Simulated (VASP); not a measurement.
# Sr2HN (R-3m) in VASP: further runs

One crystal, Sr2HN, is run at these levels: PBE, LDA; tasks: single point.

Program: VASP 6.6.1. These are calculated values, not measurements. Logs are shortened: lines on timing, memory, paths and dates and some standing lists are left out, and cuts for length are marked.

**1. The crystal as given**

The structure is trigonal, space group R-3m (No. 166). Conventional cell: a = 3.813 Å, b = 3.813 Å, c = 18.907 Å, α = 90.00°, β = 90.00°, γ = 120.00°. Around Sr (site symmetry 3m) lie 3 N at 2.59 Å and 3 H at 2.84 Å. N (site symmetry -3m) has 6 Sr at 2.59 Å as nearest neighbours. Around H (site symmetry -3m) lie 6 Sr at 2.84 Å.

The cell comes from a database or a generator and needn't be the stable form of this composition.

**2. Single point, PBE**

INCAR reads:

```
  PREC = Accurate
  ENCUT = 500
  EDIFF = 1E-6
  ISMEAR = 0
  SIGMA = 0.02
  LREAL = F
  LASPH = T
  NELM = 100
  ALGO = Normal
  ISIF = 2
  LWAVE = F
  LCHARG = T
  GGA = PE
  LELF = T
  LVHAR = T
```

KPOINTS reads:

```
Automatic mesh
0
Gamma
  4 4 4
```

POSCAR reads:

```
Sr2HN
1.0
    1.9067488437      1.1008619582      6.3022610000
   -1.9067488437      1.1008619582      6.3022610000
    0.0000000000     -2.2017239164      6.3022610000
Sr N H
2 1 1
Direct
    0.2387441200      0.2387441200      0.2387441200
    0.7612558800      0.7612558800      0.7612558800
    0.5000000000      0.5000000000      0.5000000000
    0.0000000000      0.0000000000      0.0000000000
```

Potentials or basis: VASP PAW PBE potentials, release 64 (Sr_sv_GW, N_GW, H_GW).

The run is started by

```
> cat potpaw_PBE.64/Sr_sv_GW/POTCAR potpaw_PBE.64/N_GW/POTCAR potpaw_PBE.64/H_GW/POTCAR > POTCAR
> mpirun -np 1 vasp_std > vasp.out
```

OUTCAR:

```text
PREC = Accurate
   ENCUT = 500
   EDIFF = 1E-6
   ISMEAR = 0
   LREAL = F
   LASPH = T
   NELM = 100
   ISIF = 2
   GGA = PE

 ion  position               nearest neighbor table
   1  0.239  0.239  0.239-   3 2.59   3 2.59   3 2.59   2 3.50   2 3.50   2 3.50
   2  0.761  0.761  0.761-   3 2.59   3 2.59   3 2.59   1 3.50   1 3.50   1 3.50
   3  0.500  0.500  0.500-   1 2.59   1 2.59   2 2.59   2 2.59   1 2.59   2 2.59
   4  0.000  0.000  0.000-

  LATTYP: Found a trigonal (rhomboedric) cell.
 ALAT       =     6.6757832436
 COS(alpha) =     0.8368404402

  Lattice vectors:

 A1 = (   1.9067488437,   1.1008619582,   6.3022610000)
 A2 = (  -1.9067488437,   1.1008619582,   6.3022610000)
 A3 = (   0.0000000000,  -2.2017239164,   6.3022610000)

Analysis of symmetry for initial positions (statically):
=====================================================================
 Subroutine PRICEL returns:
 Original cell was already a primitive cell.

 Routine SETGRP: Setting up the symmetry group for a
 trigonal (rhombohedral) supercell.

 Subroutine GETGRP returns: Found 12 space group operations
 (whereof 12 operations were pure point group operations)
 out of a pool of 12 trial point group operations.

The static configuration has the point symmetry D_3d.

Analysis of symmetry for dynamics (positions and initial velocities):
=====================================================================
 Subroutine PRICEL returns:
 Original cell was already a primitive cell.

 Routine SETGRP: Setting up the symmetry group for a
 trigonal (rhombohedral) supercell.

 Subroutine GETGRP returns: Found 12 space group operations
 (whereof 12 operations were pure point group operations)
 out of a pool of 12 trial point group operations.

The dynamic configuration has the point symmetry D_3d.

 Subroutine INISYM returns: Found 12 space group operations
 (whereof 12 operations are pure point group operations),
 and found     1 'primitive' translations

----------------------------------------------------------------------------------------

                                     Primitive cell

  volume of cell :      79.3732

  direct lattice vectors                    reciprocal lattice vectors
     1.906748844  1.100861958  6.302261000     0.262226460  0.151396517  0.052891071
    -1.906748844  1.100861958  6.302261000    -0.262226460  0.151396517  0.052891071
     0.000000000 -2.201723916  6.302261000     0.000000000 -0.302793035  0.052891071

  length of vectors
     6.675783244  6.675783244  6.675783244     0.307377760  0.307377760  0.307377760

  position of ions in fractional coordinates (direct lattice)
     0.238744120  0.238744120  0.238744120
     0.761255880  0.761255880  0.761255880
     0.500000000  0.500000000  0.500000000
     0.000000000  0.000000000  0.000000000

  ion indices of the primitive-cell ions
   primitive index   ion index
                 1           1
                 2           2
                 3           3
                 4           4

----------------------------------------------------------------------------------------

 KPOINTS: Automatic mesh

Automatic generation of k-mesh.
 Grid dimensions read from file:
 generate k-points for:    4    4    4

 Generating k-lattice:

  Cartesian coordinates                     Fractional coordinates (reciprocal lattice)
     0.065556615  0.037849129  0.013222768     0.250000000  0.000000000  0.000000000
    -0.065556615  0.037849129  0.013222768     0.000000000  0.250000000  0.000000000
     0.000000000 -0.075698259  0.013222768     0.000000000  0.000000000  0.250000000

  Length of vectors
     0.076844440  0.076844440  0.076844440

  Shift w.r.t. Gamma in fractional coordinates (k-lattice)
     0.000000000  0.000000000  0.000000000

 Subroutine IBZKPT returns following result:
 ===========================================

 Found     13 irreducible k-points:

 Following reciprocal coordinates:
            Coordinates               Weight
  0.000000  0.000000  0.000000      1.000000
  0.250000 -0.000000  0.000000      6.000000
  0.500000 -0.000000  0.000000      3.000000
  0.250000  0.250000  0.000000      6.000000
  0.500000  0.250000  0.000000     12.000000
 -0.250000  0.250000  0.000000      6.000000
  0.500000  0.500000  0.000000      3.000000
  0.250000  0.250000  0.250000      2.000000
  0.500000  0.250000  0.250000      6.000000
 -0.250000  0.250000  0.250000      6.000000
  0.500000  0.500000  0.250000      6.000000
 -0.250000  0.500000  0.250000      6.000000
  0.500000  0.500000  0.500000      1.000000
   k-points           NKPTS =     13   k-points in BZ     NKDIM =     13   number of bands    NBANDS=     17
   number of dos      NEDOS =    301   number of ions     NIONS =      4
   total plane-waves  NPLWV = 125000
   dimension x,y,z NGX =    50 NGY =   50 NGZ =   50
   dimension x,y,z NGXF=   100 NGYF=  100 NGZF=  100
   ions per type =               2   1   1
   NGX,Y,Z   is equivalent  to a cutoff of  12.45, 12.45, 12.45 a.u.
   NGXF,Y,Z  is equivalent  to a cutoff of  24.90, 24.90, 24.90 a.u.
 SYSTEM =  unknown system
   PREC   = accura    normal or accurate (medium, high low for compatibility)
   ISTART =      0    job   : 0-new  1-cont  2-samecut
   ICHARG =      2    charge: 1-file 2-atom 10-const
   ISPIN  =      1    spin polarized calculation?
   LNONCOLLINEAR =      F non collinear calculations
   LSORBIT =      F    spin-orbit coupling
   LASPH  =      T    aspherical Exc in radial PAW
   ENCUT  =  500.0 eV  36.75 Ry    6.06 a.u.  12.17 12.17 12.17*2*pi/ulx,y,z
   NELM   =    100;   NELMIN=  2; NELMDL= -5     # of ELM steps
   EDIFF  = 0.1E-05   stopping-criterion for ELM
   LREAL  =      F    real-space projection
   EDIFFG = 0.1E-04   stopping-criterion for IOM
   NSW    =      0    number of steps for IOM
   IBRION =     -1    ionic relax: 0-MD 1-quasi-New 2-CG
   NFREE  =      0    steps in history (QN), initial steepest desc. (CG)
   ISIF   =      2    stress and relaxation
   ISYM   =      2    0-nonsym 1-usesym 2-fastsym
   POTIM  = 0.5000    time-step for ionic-motion
   TEBEG  =    0.0;   TEEND  =   0.0 temperature during run
   PSTRESS=    0.0 pullay stress
   NELECT =      26.0000    total number of electrons
   NUPDOWN=      -1.0000    fix difference up-down
[... 31 lines left out ...]
  ext. energy  EPLUGINS =         0.00000000
  ---------------------------------------------------
  free energy    TOTEN  =       -26.92966122 eV

  energy without entropy =      -26.92966122  energy(sigma->0) =      -26.92966122

 E-fermi :   3.3034     XC(G=0):  -8.9811

 val. band max:        3.1269074848   @ k =   0.5000  -0.0000   0.0000
 cond. band min:       4.9474352996   @ k =   0.5000  -0.0000   0.0000
 fundamental gap:      1.8205278148
 Fermi energy:         3.3033733501

 k-point     1 :       0.0000    0.0000    0.0000
  band No.  band energies     occupation
      1     -30.6511      2.00000
      2     -30.5507      2.00000
      3     -13.3275      2.00000
      4     -12.4795      2.00000
      5     -12.4795      2.00000
      6     -12.4243      2.00000
[... 9 lines left out ...]
     16       7.8354      0.00000
     17       7.8354      0.00000

 k-point     2 :       0.2500   -0.0000    0.0000
  band No.  band energies     occupation
      1     -30.6138      2.00000
      2     -30.5409      2.00000
      3     -13.2143      2.00000
      4     -12.7987      2.00000
      5     -12.6470      2.00000
      6     -12.5638      2.00000
[... 9 lines left out ...]
     16       7.7869      0.00000
     17       8.5254      0.00000

 k-point     3 :       0.5000   -0.0000    0.0000
  band No.  band energies     occupation
      1     -30.5661      2.00000
      2     -30.5411      2.00000
      3     -13.2619      2.00000
      4     -13.0058      2.00000
      5     -12.6955      2.00000
      6     -12.6402      2.00000
[... 9 lines left out ...]
     16       7.8180      0.00000
     17       8.6478      0.00000

 k-point     4 :       0.2500    0.2500    0.0000
  band No.  band energies     occupation
      1     -30.6130      2.00000
      2     -30.5417      2.00000
      3     -13.2121      2.00000
      4     -12.8472      2.00000
      5     -12.6092      2.00000
      6     -12.5776      2.00000
[... 9 lines left out ...]
     16       7.8118      0.00000
     17       8.1337      0.00000

 k-point     5 :       0.5000    0.2500    0.0000
  band No.  band energies     occupation
      1     -30.5683      2.00000
      2     -30.5388      2.00000
      3     -13.1943      2.00000
      4     -12.9562      2.00000
      5     -12.8526      2.00000
      6     -12.6089      2.00000
[... 9 lines left out ...]
     16       6.6925      0.00000
     17       8.2641      0.00000

 k-point     6 :      -0.2500    0.2500    0.0000
  band No.  band energies     occupation
      1     -30.5700      2.00000
      2     -30.5371      2.00000
      3     -13.1736      2.00000
      4     -12.9090      2.00000
      5     -12.8916      2.00000
      6     -12.6323      2.00000
[... 9 lines left out ...]
     16       6.6467      0.00000
     17       8.4001      0.00000

 k-point     7 :       0.5000    0.5000    0.0000
  band No.  band energies     occupation
      1     -30.5694      2.00000
      2     -30.5376      2.00000
      3     -13.3221      2.00000
      4     -13.0757      2.00000
      5     -12.6648      2.00000
      6     -12.6339      2.00000
[... 9 lines left out ...]
     16       7.7959      0.00000
     17       8.7892      0.00000

 k-point     8 :       0.2500    0.2500    0.2500
  band No.  band energies     occupation
      1     -30.6461      2.00000
      2     -30.5559      2.00000
      3     -13.2645      2.00000
      4     -12.5069      2.00000
      5     -12.4739      2.00000
      6     -12.4739      2.00000
[... 9 lines left out ...]
     16       7.9521      0.00000
     17       7.9847      0.00000

 k-point     9 :       0.5000    0.2500    0.2500
  band No.  band energies     occupation
      1     -30.6083      2.00000
      2     -30.5465      2.00000
      3     -13.1919      2.00000
      4     -12.8092      2.00000
      5     -12.6307      2.00000
      6     -12.5629      2.00000
[... 9 lines left out ...]
     16       7.3907      0.00000
     17       8.8194      0.00000

 k-point    10 :      -0.2500    0.2500    0.2500
  band No.  band energies     occupation
      1     -30.5678      2.00000
      2     -30.5393      2.00000
      3     -13.2938      2.00000
      4     -13.0430      2.00000
      5     -12.6650      2.00000
      6     -12.6533      2.00000
[... 9 lines left out ...]
     16       7.7566      0.00000
     17       8.7768      0.00000

 k-point    11 :       0.5000    0.5000    0.2500
  band No.  band energies     occupation
      1     -30.6074      2.00000
      2     -30.5474      2.00000
      3     -13.1868      2.00000
      4     -12.8663      2.00000
      5     -12.5768      2.00000
      6     -12.5716      2.00000
[... 9 lines left out ...]
     16       7.3066      0.00000
     17       8.5508      0.00000

 k-point    12 :      -0.2500    0.5000    0.2500
  band No.  band energies     occupation
      1     -30.5664      2.00000
      2     -30.5407      2.00000
      3     -13.2134      2.00000
      4     -12.9868      2.00000
      5     -12.8210      2.00000
      6     -12.5922      2.00000
[... 9 lines left out ...]
     16       7.3604      0.00000
     17       7.4990      0.00000

 k-point    13 :       0.5000    0.5000    0.5000
  band No.  band energies     occupation
      1     -30.6403      2.00000
      2     -30.5619      2.00000
      3     -13.1847      2.00000
      4     -12.6060      2.00000
      5     -12.4674      2.00000
      6     -12.4674      2.00000
[... 9 lines left out ...]
     16       8.0328      0.00000
     17       8.0328      0.00000

------------------------ aborting loop because EDIFF is reached ----------------------------------------

  FORCE on cell =-STRESS in cart. coord.  units (eV):
  Direction    XX          YY          ZZ          XY          YZ          ZX
  --------------------------------------------------------------------------------------
  -------------------------------------------------------------------------------------
  Total        0.1023985      0.1023985      0.1883446      0.0000000      0.0000000      0.0000000
  in kB        2.0669509      2.0669509      3.8018046      0.0000000      0.0000000      0.0000000
  external PRESSURE =       2.6452355 kB  Pullay stress =       0.0000000 kB

 VOLUME and BASIS-vectors are now :
 -----------------------------------------------------------------------------
  energy-cutoff  :      500.00
  volume of cell :       79.37
      direct lattice vectors                 reciprocal lattice vectors
     1.906748844  1.100861958  6.302261000     0.262226460  0.151396517  0.052891071
    -1.906748844  1.100861958  6.302261000    -0.262226460  0.151396517  0.052891071
     0.000000000 -2.201723916  6.302261000     0.000000000 -0.302793035  0.052891071

 POSITION                                       TOTAL-FORCE (eV/Angst)
 -----------------------------------------------------------------------------------
      0.00000      0.00000      4.51388         0.000000      0.000000      0.018862
      0.00000      0.00000     14.39290         0.000000     -0.000000     -0.018862
      0.00000      0.00000      9.45339         0.000000     -0.000000      0.000000
      0.00000      0.00000      0.00000         0.000000     -0.000000      0.000000
 -----------------------------------------------------------------------------------
    total drift:                                0.000000     -0.000000      0.000000

  FREE ENERGIE OF THE ION-ELECTRON SYSTEM (eV)
  ---------------------------------------------------
  free  energy   TOTEN  =       -26.9296612193 eV

  energy  without entropy=      -26.9296612193  energy(sigma->0) =      -26.92966122
```

Run time: 40 s. Hardware: 1 thread of Intel Xeon 6975P-C (Granite Rapids), shared host; peak memory 0.37 GiB.

Results:

| Item | Value |
| --- | --- |
| Free energy | -26.9297 eV |
| Pressure | 0.3 GPa |
| Largest force | 0.019 eV/Å |
| Band gap on the k mesh | 1.82 eV, direct |

Forces on the atoms (eV/Å):
```
Sr   0.000  0.000  0.019
Sr   0.000  0.000 -0.019
N    0.000  0.000  0.000
H    0.000  0.000  0.000
```

Caveat: the k mesh is coarse (spacing up to 0.48 Å⁻¹), so the values aren't converged; the cutoff is under 1.25 times the usual one of these potentials, so pressure, stress and relaxed cells hold a basis-set (Pulay) error. PBE gaps usually lie below the measured ones, often by a third to a half.

**3. Single point, LDA**

INCAR reads:

```
PREC = Accurate
ENCUT = 550
EDIFF = 1E-6
ISMEAR = 0
SIGMA = 0.02
LREAL = F
LASPH = T
NELM = 100
ALGO = Fast
ISIF = 2
LWAVE = F
LCHARG = F
GGA = CA
```

KPOINTS reads:

```
Automatic mesh
0
Gamma
  8 8 8
```

POSCAR reads:

```
Sr2HN
6.6758
    0.285621025750      0.164903376105      0.944045807244
   -0.285621025750      0.164903376105      0.944045807244
    0.000000000000     -0.329806752209      0.944045807244
Sr N H
2 1 1
Direct
    0.2387441200      0.2387441200      0.2387441200
    0.7612558800      0.7612558800      0.7612558800
    0.5000000000      0.5000000000      0.5000000000
    0.0000000000      0.0000000000      0.0000000000
```

Potentials or basis: VASP PAW LDA potentials, release 64 (Sr_sv_GW, N_GW, H_GW).

The run is started by

```
> cat potpaw_LDA.64/Sr_sv_GW/POTCAR potpaw_LDA.64/N_GW/POTCAR potpaw_LDA.64/H_GW/POTCAR > POTCAR
> mpirun -np 1 vasp_std > vasp.out
```

Wall time 5.4 min (1 thread of AMD EPYC 9R45 (Zen 5), shared host); peak memory 0.36 GiB.

The run converged. Its results:

```yaml
Free_energy: -28.8645 eV
Pressure: -3.7 GPa
Largest_force: 0.246 eV/Å
Band_gap_on_the_k_mesh: 1.72 eV, indirect (least direct gap 1.72 eV)
```

Forces on the atoms (eV/Å):
```
Sr   0.000  0.000 -0.246
Sr   0.000  0.000  0.246
N    0.000  0.000  0.000
H    0.000  0.000  0.000
```

Stress tensor (GPa, compression positive):
```
-3.91  0.00  0.00
 0.00 -3.91  0.00
 0.00  0.00 -3.27
```

Levels at points of the mesh, in eV from the valence-band top:
```csv
k point,band 11,band 12,band 13,band 14,band 15,band 16
"(0.00, 0.00, 0.00)",-1.56,-0.22,-0.22,4.31,4.61,4.62
"(0.50, 0.00, 0.00)",-0.89,-0.08,-0.01,1.72,2.79,4.62
"(0.50, 0.50, 0.00)",-1.36,-0.06,-0.05,2.05,2.58,4.58
"(0.50, 0.50, 0.50)",-0.63,-0.18,-0.18,2.09,4.70,4.83
```

A k mesh can miss the band edges. LDA gaps usually lie below the measured ones, often by a third to a half.

**4. Single point, LDA**

run.py reads:

```python
from ase.calculators.vasp import Vasp
from ase.dft.bandgap import bandgap
from ase.spacegroup import crystal

atoms = crystal(
    ['Sr', 'N', 'H'],
    basis=[[0.3333333333, 0.6666666667, 0.9054107867], [0.6666666667, 0.3333333333, 0.8333333333], [0.0, 0.0, 0.0]],
    spacegroup=166,
    setting=1,
    cellpar=[3.81349769, 3.81349769, 18.906783, 90.0, 90.0, 120.0],
    primitive_cell=True,
)
calc = Vasp(
    directory='calc',
    xc='lda',
    pp='LDA',
    setups='gw',
    prec='Accurate',
    encut=550,
    ediff=1e-06,
    ismear=0,
    sigma=0.02,
    lreal=False,
    lasph=True,
    nelm=100,
    algo='Normal',
    isif=2,
    lwave=False,
    lcharg=True,
    lelf=True,
    lvhar=True,
    kpts=[8, 8, 8],
    gamma=True,
)
atoms.calc = calc

print('energy (eV):', atoms.get_potential_energy())
print('free energy (eV):', atoms.get_potential_energy(force_consistent=True))
print('forces (eV/A):')
print(atoms.get_forces())
print('stress (eV/A^3, Voigt):', atoms.get_stress())
print('Fermi level (eV):', calc.get_fermi_level())
gap, top, bottom = bandgap(calc)
print('band gap (eV):', gap, 'from (spin, k, band)', top, 'to', bottom)
```

The run is started by

```
> python run.py
```

It took 4.2 min on 1 thread of AMD EPYC 9R45 (Zen 5), shared host; peak memory 0.36 GiB.

Results (log left out):

```
Free energy            : -28.8645 eV
Pressure               : -3.7 GPa
Largest force          : 0.244 eV/Å
Band gap on the k mesh : 1.72 eV, indirect (least direct gap 1.72 eV)
```

Forces on the atoms (eV/Å):
```
Sr   0.000  0.000 -0.244
N    0.000  0.000  0.000
Sr   0.000  0.000  0.244
H    0.000  0.000  0.000
```

Stress tensor (GPa, compression positive):
```
-3.91  0.00  0.00
 0.00 -3.91  0.00
 0.00  0.00 -3.27
```

Levels at points of the mesh, in eV from the valence-band top:
```csv
k point,band 9,band 10,band 11,band 12,band 13,band 14,band 15,band 16,band 17
"(0.00, 0.00, 0.00)",-10.23,-3.42,-1.56,-0.22,-0.22,4.31,4.58,4.62,4.62
"(0.50, 0.00, 0.00)",-9.99,-2.51,-0.89,-0.08,-0.01,1.72,2.79,4.61,5.44
"(0.50, 0.50, 0.00)",-10.01,-2.40,-1.36,-0.06,-0.05,2.05,2.58,4.58,5.59
"(0.50, 0.50, 0.50)",-10.15,-3.68,-0.63,-0.18,-0.18,2.09,4.70,4.83,4.83
```

**5. Summary**

| level | potentials or basis | k mesh | cutoff (eV) | further INCAR settings | mesh quality | gap on the mesh (eV) | pressure (GPa) | largest force (eV/Å) |
| --- | --- | --- | --- | --- | --- | --- | --- | --- |
| PBE | VASP PAW PBE potentials, release 64 (Sr_sv_GW, N_GW, H_GW) | 4 × 4 × 4 | 500 | ALGO = Normal; EDIFF = 1e-06 | coarse | 1.82 | 0.3 | 0.02 |
| LDA | VASP PAW LDA potentials, release 64 (Sr_sv_GW, N_GW, H_GW) | 8 × 8 × 8 | 550 | ALGO = Fast; EDIFF = 1e-06 | not flagged | 1.72 | -3.7 | 0.25 |
| LDA | VASP PAW LDA potentials, release 64 (Sr_sv_GW, N_GW, H_GW) | 8 × 8 × 8 | 550 | ALGO = Normal; EDIFF = 1.00e-06 | not flagged | 1.72 | -3.7 | 0.24 |

Alike in all rows: task single point; no spin polarisation; cell as given; smearing gaussian 0.02 eV.

Caveats: some runs use coarse meshes; the cutoff is under 1.25 times the usual one of these potentials, so pressure, stress and relaxed cells hold a basis-set (Pulay) error (some runs).

Absolute energies hang on the potentials; compare differences alone.
